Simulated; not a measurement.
# SiGe: short molecular dynamics

Aim: for SiGe, follow short trajectories in a supercell.

Program: an electronic-structure code. Level of theory: DFT PBEsol, scalar-relativistic, plane waves, PAW. These are calculated values, not measurements.

## 1. Starting point

The structure is hexagonal, space group P6_3mc (No. 186). The conventional cell has a = 3.904 Å, b = 3.904 Å, c = 6.451 Å, α = 90.00°, β = 90.00°, γ = 120.00°. Around Si (site symmetry 3m) lie 4 Ge at 2.40 to 2.41 Å. Ge (site symmetry 3m) is surrounded by 4 Si at 2.40 to 2.41 Å.

Structure file:

```xyz
4
Lattice="3.9045 0.0000 0.0000 -1.9522 3.3814 0.0000 0.0000 0.0000 6.4508" Properties=species:S:1:pos:R:3 pbc="T T T"
Si    1.9522    1.1271    5.6419
Si    0.0000    2.2542    2.4165
Ge    1.9522    1.1271    3.2279
Ge    0.0000    2.2542    0.0025
```

Source of the structure: the Materials Project (structure only).

## 2. Probe: one point at the start

The input, input.yaml:

```yaml
crystal:
  lattice:
    - [3.9044512986, 0.0, 0.0]
    - [-1.9522256493, 3.3813540124, 0.0]
    - [0.0, 0.0, 6.450783]
  atoms:
    - { symbol: Si, position: [0.66666667, 0.33333333, 0.874607] }
    - { symbol: Si, position: [0.33333333, 0.66666667, 0.374607] }
    - { symbol: Ge, position: [0.66666667, 0.33333333, 0.500392] }
    - { symbol: Ge, position: [0.33333333, 0.66666667, 0.000392] }
basis:
  ecutwfc: 420
kpoints:
  mp_grid: { grid: [6, 6, 4] }
hamiltonian:
  xc: pbesol
scf:
  occupations: { method: gaussian, width: 0.1 }
output:
  forces: true
  stress: true
  eigenvalues: true
```

On the command line:

```bash
dft run input.yaml --threads 4 --pin off --max-ram 5120MiB --backend cpu --events-out ev --progress --plain --runs-dir out
```

What it wrote (excerpt; [...] marks lines left out):

```text
[...]
SCF converged after 7 iterations
Free energy (F): -9749.832984 eV
[...]
E sigma→0 (E₀):  -9749.832939 eV
Entropy (-TS):   -0.000091 eV (-0.023 meV/atom)
Fermi energy:    7.782930 eV
[...]
--- Forces (eV/Å), atoms counted from 1 ---
  atom   1  Si     0.00000000    -0.00000000    -0.00468192
  atom   2  Si     0.00000000     0.00000000    -0.00468192
  atom   3  Ge     0.00000000    -0.00000000     0.00468384
  atom   4  Ge    -0.00000000     0.00000000     0.00468384
[...]
--- Stress (GPa, compression-positive) ---
       -0.117099       0.000000       0.000000
       -0.000000      -0.117099      -0.000000
        0.000000       0.000000      -0.482968
  P = ⅓ Tr σ = -0.2391 GPa (-2.391 kbar)
--- Band table (eV; the first three rows and the last of 21) ---
  k-point 0: bands = ["-16.9506", "-16.9505", "-16.9454", "-16.9454", "-16.9424", "-16.9424", "-16.9207", "-16.9207", "-16.9170", "-16.9170", "-5.0377", "-2.8863", "0.1299", "6.0353", "6.0353", "7.3043", "7.6133", "7.6133", "8.0071", "9.0643", "9.6451", "9.6451"]
[...]
```

Wall time 1.3 s (4 threads of an Arm CPU, shared host); peak memory 0.34 GiB.

The cell is taken as given, not relaxed at this level.

## 3. The perfect supercell on the trajectory's mesh

The input, input.yaml:

```yaml
crystal:
  lattice:
    - [1.9522256493, -3.3813540124, -6.450783]
    - [1.9522256493, -3.3813540124, 6.450783]
    - [-7.8089025972, 0.0, 0.0]
  atoms:
    - { symbol: Si, position: [0.8960298333, 0.7706368333, 0.1666666667] }
    - { symbol: Si, position: [0.3960298333, 0.2706368333, 0.1666666667] }
    - { symbol: Si, position: [0.8960298333, 0.7706368333, 0.6666666667] }
    - { symbol: Si, position: [0.3960298333, 0.2706368333, 0.6666666667] }
    - { symbol: Si, position: [0.9793631667, 0.3539701667, 0.3333333333] }
    - { symbol: Si, position: [0.4793631667, 0.8539701667, 0.3333333333] }
    - { symbol: Si, position: [0.9793631667, 0.3539701667, 0.8333333333] }
    - { symbol: Si, position: [0.4793631667, 0.8539701667, 0.8333333333] }
    - { symbol: Ge, position: [0.0831373333, 0.5835293333, 0.1666666667] }
    - { symbol: Ge, position: [0.5831373333, 0.0835293333, 0.1666666667] }
    - { symbol: Ge, position: [0.0831373333, 0.5835293333, 0.6666666667] }
    - { symbol: Ge, position: [0.5831373333, 0.0835293333, 0.6666666667] }
    - { symbol: Ge, position: [0.1664706667, 0.1668626667, 0.3333333333] }
    - { symbol: Ge, position: [0.6664706667, 0.6668626667, 0.3333333333] }
    - { symbol: Ge, position: [0.1664706667, 0.1668626667, 0.8333333333] }
    - { symbol: Ge, position: [0.6664706667, 0.6668626667, 0.8333333333] }
  symmetry: { detect: false }
basis:
  ecutwfc: 420
kpoints:
  mp_grid: { grid: [2, 2, 2], shift: [0.5, 0.5, 0.5] }
hamiltonian:
  xc: pbesol
scf:
  occupations: { method: gaussian, width: 0.1 }
output:
  forces: true
  stress: true
  eigenvalues: true
```

On the command line:

```bash
dft run input.yaml --threads 4 --pin off --max-ram 5120MiB --backend cpu --events-out ev --progress --plain --runs-dir out
```

What it wrote (excerpt; [...] marks lines left out):

```text
Warning: RAYON_NUM_THREADS=4 ignored (pool sized by the plan → 4); use --threads N
[...]
Pseudopotentials: kind: paw
Pseudopotential: Si, paw, valence charge 4, recommended cutoff 420 eV (normal), Si.paw
Pseudopotential: Ge, paw, valence charge 14, recommended cutoff 420 eV (normal), Ge.paw
Functional definition: PBEsol
[...]
Crystal: 16 atoms, lattice volume = 340.662 Å³
Basis set: ecut = 420 eV, 6643 PW (Γ), exchange–correlation on 108×108×108 points (8 copies of the dense FFT grid, shifted against one another)
Bands: 88, of which v1, the nominal top of the filled ones, is band 72 counted from 1 (71 counted from 0)
Symmetry: 1 space group operations
k-points: 4 of 8 (time reversal used)
[...]
SCF iter   1: F=—  HF=-38999.930318 eV  |F-HF|=—  |Δ(HF+E_count)|=         —  Δρ=3.61e-3  dr2=5.15e-2  ethr=1.77e-3  ⟨swp⟩=6.2  Hψ=1403  notcnv=0
[...]
SCF iter   8: F=-38999.910629 eV  HF=-38999.910629 eV  |F-HF|=4.37e-8  |Δ(HF+E_count)|=   2.78e-8  Δρ=3.39e-6  dr2=2.47e-8  ethr=6.94e-11  ⟨swp⟩=8.8  Hψ=1224  notcnv=0
[...]
SCF converged after 8 iterations
Free energy (F): -38999.910629 eV
[...]
E sigma→0 (E₀):  -38999.910629 eV
Fermi energy:    7.484111 eV
[...]
--- Forces (eV/Å), atoms counted from 1 ---
  atom   1  Si    -0.03323953    -0.01919568     0.01165187
  atom   2  Si    -0.03324175    -0.01918724     0.01165119
  atom   3  Si    -0.03324586    -0.01919673     0.01164883
  atom   4  Si    -0.03324371    -0.01919104     0.01165285
  atom   5  Si     0.03324118     0.01919132     0.01166452
  atom   6  Si     0.03324632     0.01919539     0.01167110
  atom   7  Si     0.03324434     0.01918735     0.01166531
  atom   8  Si     0.03323948     0.01919700     0.01166803
[...]
--- Stress (GPa, compression-positive) ---
       -1.030031      -0.968392      -0.000000
       -0.968392       0.088173      -0.000000
       -0.000000      -0.000000      -0.439229
  P = ⅓ Tr σ = -0.4604 GPa (-4.604 kbar)
--- Band table (eV) ---
[...]
```

It took 4.5 s on 4 threads of an Arm CPU, shared host; peak memory 0.82 GiB.

## 4. A trajectory at 2600 K

36 steps of 3 fs with a Nosé–Hoover thermostat, velocities drawn for 2600 K, at 1.10 times the reference volume.

input.yaml: that of step 3 with these lines changed.

```diff
@@ -2,5 +2,5 @@
   lattice:
-    - [1.9522256493, -3.3813540124, -6.450783]
-    - [1.9522256493, -3.3813540124, 6.450783]
-    - [-7.8089025972, 0.0, 0.0]
+    - [2.0152437186, -3.4905045103, -6.65901502]
+    - [2.0152437186, -3.4905045103, 6.65901502]
+    - [-8.0609748746, 0.0, 0.0]
   atoms:
@@ -22,3 +22,2 @@
     - { symbol: Ge, position: [0.6664706667, 0.6668626667, 0.8333333333] }
-  symmetry: { detect: false }
 basis:
@@ -30,3 +29,5 @@
 scf:
-  occupations: { method: gaussian, width: 0.1 }
+  occupations: { method: fermi_dirac, width: 0.2241 }
+  lower_state_search: "off"
+  convergence: { dr2_threshold: 1.0e-07 }
 output:
@@ -34,2 +35,8 @@
   stress: true
-  eigenvalues: true
+md:
+  timestep: 3.0
+  n_steps: 36
+  ensemble: nvt_nose_hoover
+  temperature: 2600.0
+  initial_velocities: maxwell_boltzmann
+  seed: 7164
```

On the command line:

```bash
dft run input.yaml --threads 4 --pin off --max-ram 5120MiB --backend cpu --events-out ev --progress --plain --runs-dir out
```

What it wrote (excerpt; [...] marks lines left out):

```text
Warning: md: disabling space-group detection — thermal motion breaks the input geometry's symmetry, so no spatial operation reduces the k-mesh or symmetrises the density; time reversal is kept, so that k and −k are solved as one point where they differ and the mesh holds both, and exact [...]
Warning: output.stress: scf.convergence.dr2_threshold = 1e-7 eV (the SCF's general default) is looser than the 1.6e-9 eV advised for a printed stress (1e-10 eV for each atom of the cell: 16). What an SCF threshold leaves in a stress goes as its square root, and in the free energy as the [...]
Warning: RAYON_NUM_THREADS=4 ignored (pool sized by the plan → 4); use --threads N
band count auto-derived: 93 (N_el = 144.0; filled up to band 72; 88 by the electrons, moments and atoms)
[...]
Pseudopotentials: kind: paw
Pseudopotential: Si, paw, valence charge 4, recommended cutoff 420 eV (normal), Si.paw
Pseudopotential: Ge, paw, valence charge 14, recommended cutoff 420 eV (normal), Ge.paw
Functional definition: PBEsol
[...]
Crystal: 16 atoms, lattice volume = 374.728 Å³
Basis set: ecut = 420 eV, 7289 PW (Γ), exchange–correlation on 108×108×108 points (8 copies of the dense FFT grid, shifted against one another)
Bands: 93, of which v1, the nominal top of the filled ones, is band 72 counted from 1 (71 counted from 0)
Symmetry: 1 space group operations
k-points: 4 of 8 (time reversal used)
[...]
SCF iter   1: F=—  HF=-38999.183932 eV  |F-HF|=—  |Δ(HF+E_count)|=         —  Δρ=3.96e-3  dr2=8.20e-2  ethr=1.77e-3  ⟨swp⟩=7.2  Hψ=1502  notcnv=0
[...]
md step     0: t =     0.00 fs  T =  2600.0 K  F+E_penalty+E_count = -38999.15767960 eV  E_kin = 5.041140 eV  conserved = -38994.11653964 eV  P_inst = -4.9516 GPa  (9 SCF iters)
[...]
md step     1: t =     3.00 fs  T =  2543.3 K  F+E_penalty+E_count = -38999.04663737 eV  E_kin = 4.931210 eV  conserved = -38994.11545151 eV  P_inst = -4.8971 GPa  (7 SCF iters)
[...]
SCF iter   2: F=—  HF=-38998.719921 eV  |F-HF|=—  |Δ(HF+E_count)|=   2.77e-3  Δρ=1.33e-3  dr2=4.55e-3  ethr=1.32e-5  ⟨swp⟩=1.2  Hψ=375  notcnv=0
```

## 5. The output, continued: dynamics (nvt_nose_hoover) at 2600 K, volume x 1.1

Output, continued (excerpt; [...] marks lines left out):

```text
SCF iter   3: F=—  HF=-38998.719436 eV  |F-HF|=—  |Δ(HF+E_count)|=   4.85e-4  Δρ=2.14e-4  dr2=1.53e-4  ethr=3.16e-6  ⟨swp⟩=2.2  Hψ=482  notcnv=0
[...]
md step     2: t =     6.00 fs  T =  2376.2 K  F+E_penalty+E_count = -38998.71942404 eV  E_kin = 4.607138 eV  conserved = -38994.11256285 eV  P_inst = -4.7383 GPa  (7 SCF iters)
[...]
md step    10: t =    30.00 fs  T =   745.0 K  F+E_penalty+E_count = -38995.49730952 eV  E_kin = 1.444400 eV  conserved = -38994.09468922 eV  P_inst = -3.4480 GPa  (6 SCF iters)
[...]
md step    18: t =    54.00 fs  T =  1125.7 K  F+E_penalty+E_count = -38996.04590977 eV  E_kin = 2.182706 eV  conserved = -38994.10187213 eV  P_inst = -4.8831 GPa  (3 SCF iters)
[...]
md step    26: t =    78.00 fs  T =  1178.4 K  F+E_penalty+E_count = -38995.81482993 eV  E_kin = 2.284722 eV  conserved = -38994.09862439 eV  P_inst = -5.1329 GPa  (3 SCF iters)
[...]
E sigma→0 (E₀):  -38995.699727 eV
Entropy (-TS):   -0.410401 eV (-25.650 meV/atom)
Fermi energy:    6.406328 eV
[...]
--- Forces (eV/Å), atoms counted from 1 ---
  atom   1  Si     0.44273462     1.07531780    -0.82832707
  atom   2  Si     0.09212809    -0.47449279    -0.29001573
  atom   3  Si     0.17658904    -0.01944128     0.30269641
  atom   4  Si    -1.96164761    -1.11242756    -1.50687800
  atom   5  Si    -0.28830824     0.52212813     1.63471646
  atom   6  Si    -0.93767304     0.76593257     0.62735325
  atom   7  Si    -0.35379284    -1.15745767     0.92114511
  atom   8  Si     0.18052497    -1.13401769    -0.42935974
[...]
--- Stress (GPa, compression-positive) ---
       -6.764387      -0.186156       0.628272
       -0.186156      -4.185924       0.682922
        0.628272       0.682922      -5.611235
  P = ⅓ Tr σ = -5.5205 GPa (-55.205 kbar)
--- MD trajectory: 36 steps, t = 0.0 → 108.0 fs ---
  final state: T = 1538.9 K   F+E_penalty+E_count = -38995.90492744 eV   E_kin = 2.983737 eV
  conserved energy: peak-to-peak 2.587e-2 eV (1.617e-3 eV/atom) over 108.0 fs
```

Wall time 2.4 min (4 threads of an Arm CPU, shared host); peak memory 1 GiB.

## 6. Traces and frames

Every 2 steps (energy changes from step 0; pressure with its kinetic part):

```
time (fs)  T (K)  potential (meV/atom)  conserved (meV/atom)  pressure (GPa)
      0.0   2600                   0.0                  0.00            -5.0
      6.0   2376                  27.4                  0.25            -4.7
     12.0   1813                  96.4                  0.84            -4.2
     18.0   1198                 172.1                  1.44            -3.6
     24.0    813                 219.7                  1.62            -3.3
     30.0    745                 228.8                  1.37            -3.4
     36.0    881                 213.6                  1.06            -3.9
     42.0   1060                 194.3                  0.83            -4.3
     48.0   1158                 186.1                  0.76            -4.7
     54.0   1126                 194.5                  0.92            -4.9
     60.0   1025                 211.6                  1.18            -4.9
     66.0    969                 223.2                  1.31            -4.9
     72.0   1027                 221.3                  1.26            -5.0
     78.0   1178                 208.9                  1.12            -5.1
     84.0   1351                 195.1                  0.99            -5.2
     90.0   1471                 188.5                  0.98            -5.2
     96.0   1516                 191.1                  1.11            -5.0
    102.0   1530                 197.2                  1.20            -4.8
    108.0   1539                 203.3                  1.14            -4.6
```

Frames as positions (Å) and forces (eV/Å):

```xyz
16
Lattice="2.015 -3.490 -6.659 2.015 -3.490 6.659 -8.061 0.000 0.000" Properties=species:S:1:pos:R:3:forces:R:3 pbc="T T T" time_fs=72.0 T_K=1027
Si    2.294   -5.745   -0.269   -2.541   -0.585   -1.726
Si   -0.138   -2.027   -0.803    0.635   -0.622    0.155
Si   -1.905   -6.000   -0.992    0.121    0.663    0.162
Si   -4.342   -2.616   -1.124    0.571    0.132    1.424
Si    0.047   -4.716   -4.132   -0.339    0.253   -0.143
Si   -0.086   -4.625    2.520    1.883   -0.823   -1.442
Si   -4.315   -4.758   -4.086    0.628    1.375   -0.985
Si   -4.033   -4.576    2.453    0.665    0.778    0.907
Ge    0.113   -2.588    3.592   -1.625    1.366    1.064
Ge    0.159   -2.207   -3.252   -1.218   -0.997   -0.491
Ge   -4.288   -2.135    3.255    2.064   -1.125    0.101
Ge   -3.945   -2.321   -3.453   -1.885   -0.678    0.009
Ge   -2.404   -1.135   -0.298    0.830   -0.299    1.319
Ge   -0.037   -4.549   -0.165    0.528    0.351    0.720
Ge   -5.886   -1.132    0.120   -0.998   -0.912   -0.362
Ge   -3.715   -4.815    0.128    0.681    1.123   -0.711
16
Lattice="2.015 -3.490 -6.659 2.015 -3.490 6.659 -8.061 0.000 0.000" Properties=species:S:1:pos:R:3:forces:R:3 pbc="T T T" time_fs=108.0 T_K=1539
Si    1.879   -5.911   -0.481    0.443    1.075   -0.828
Si   -0.149   -1.980   -0.838    0.092   -0.474   -0.290
Si   -1.780   -5.921   -0.989    0.177   -0.019    0.303
Si   -4.075   -2.608   -0.780   -1.962   -1.112   -1.507
Si    0.118   -4.804   -4.394   -0.288    0.522    1.635
Si    0.210   -4.780    2.331   -0.938    0.766    0.627
Si   -4.204   -4.571   -4.192   -0.354   -1.157    0.921
Si   -4.016   -4.416    2.602    0.181   -1.134   -0.429
Ge   -0.147   -2.466    3.572    0.831   -0.440   -0.753
Ge    0.220   -2.345   -3.233   -0.664   -0.467   -1.195
Ge   -4.064   -2.170    3.243    0.030    1.057   -0.099
Ge   -4.117   -2.297   -3.616    1.153    0.678    1.503
Ge   -2.395   -1.338   -0.093    1.866    1.752    0.479
Ge   -0.108   -4.308   -0.142    0.795   -1.241    0.676
Ge   -6.097   -1.176    0.084    0.769   -0.321   -0.683
Ge   -3.472   -4.808    0.231   -2.131    0.516   -0.358
```

Pair distribution functions g(r) over the second half, up to half the cell's height:

```
r (Å)  Ge-Si
 2.05    0.0
 2.15    0.3
 2.25    0.9
 2.35    4.6
 2.45    7.2
 2.55    5.7
 2.65    3.5
 2.75    1.0
 2.85    0.5
 2.95    0.2
```

## 7. Summary of results

| quantity | value |
| --- | --- |
| mean temperature, second half (2600 K run) | 1270 K, spread 221 K |
| mean pressure, second half (2600 K run) | -5.0 GPa |
| mean potential energy above the perfect cell (2600 K run) | 251 meV/atom |
| mean square move, first to last frame (2600 K run) | Ge 0.13, Si 0.09 Å² |
| largest change of the conserved energy (2600 K run) | 1.62 meV/atom |

In words: Over the second half of the 2600 K run the temperature averages 1270 K, with a standard deviation of 221 K. The conserved energy moves by 1.62 meV/atom, 0.5 % of the kinetic energy at the starting temperature, which is small. Among the stored frames no atom gets farther than 0.7 Å from its first place (drift of the whole removed), against a shortest distance of 2.47 Å, so within this short run the atoms stay near their sites. Runs this short are not equilibrated, so the means are rough.
